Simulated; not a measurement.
Theory: DFT PBE, scalar-relativistic, plane waves, PAW. All cells share a 420 eV cutoff and Γ-centred k meshes spaced about 0.3 Å⁻¹ or finer (0.25 for metals, 2π included). No spin polarisation.

A is a structure of K₂Se on record, a cell as deposited in COD. B is the lowest cell that a search over 35 trial structures found without seeing A, relaxed at this level.

A. Space group Fm-3m (No. 225), cubic, a = 7.676 Å. Around K lie 4 Se at 3.32 Å and 6 K at 3.84 Å; Se is surrounded by 8 K at 3.32 Å.

B. Space group Fm-3m (No. 225), cubic, a = 7.747 Å. K has 4 Se at 3.35 Å and 6 K at 3.87 Å; Se has 8 K at 3.35 Å.

Question: Relax A in the same way. Is it the structure of B, and which is lower?

Answer: A relaxes into the same structure; its volume changes by 2.7 % to 38.71 Å³/atom. The two are level, and the search found it.

Some candidate types were left out of the draw beforehand, so a known form may be missing.

Timing: 3 of the runs behind this (PBE cell relaxation; inputs of 3 atoms) took 3.9 to 7.9 s of wall time each, on one thread of Arm Neoverse V2. The hosts were shared, and the program was a development build.
